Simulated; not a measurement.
K₂TiSi₃O₉, one structure, two calculations

Cell: a Materials Project structure (computed, not necessarily an observed phase).

Space group P6_3/m (No. 176); a = 6.8702, c = 10.0794 Å, γ = 120.00°.

```
site  Wyckoff  site symmetry       x       y       z
   K       4f            3..  0.6667  0.3333  0.5574
  Ti       2b           -3..  0.0000  0.0000  0.5000
  Si       6h            m..  0.7523  0.1294  0.2500
 O13      12i              1  0.2231  0.9778  0.8874
 O25       6h            m..  0.0815  0.5932  0.7500
```

One atom of each set is listed.

First run. The numbers come from a DFT calculation (PBE, plane waves and PAW, scalar-relativistic, 420 eV cutoff, Γ-centred 4×4×2 k-points, Fermi–Dirac smearing 0.02 eV).

| site | V_zz (10²¹ V/m²) | η |
| --- | --- | --- |
| K | 2.55 | 0.00 |
| Ti | -1.17 | 0.00 |
| Si | 3.29 | 0.92 |
| O13 | 5.78 | 0.13 |
| O25 | 8.09 | 0.40 |

Second run. The same atoms and settings, except that the functional is r2SCAN and the cutoff is 500 eV.

**Question.** What does the second run give?

**Answer.** 

```
site   V_zz     η  change of V_zz
   K   2.74  0.00           +0.19
  Ti  -1.03  0.00           +0.14
  Si   3.29  0.93            0.00
 O13   5.79  0.14           +0.01
 O25   8.00  0.41           -0.09
```

The largest change of V_zz is on K, from 2.55 to 2.74. In per cent, |V_zz| changes by +8 on K, -12 on Ti, 0 on Si, -1 to 0 on O (all sites that start above 0.5).

For the second run: At this cell the principal stresses reach 5 GPa in size with r2SCAN, which can matter for small gradients. The largest force is 0.4 eV/Å, so the atoms aren't at the calculated equilibrium and relaxing them would move these values.

Time and hardware: of two timed runs behind this (inputs of 30 atoms), the shorter took 35 s of wall time and the longer 74 s, on one thread of Arm Neoverse V2. Launch command: `dft run input.yaml --threads 1 --pin off --max-ram 2560MiB --backend cpu --events-out ev --progress --plain --runs-dir out`. The hosts were shared, and the program was a development build.
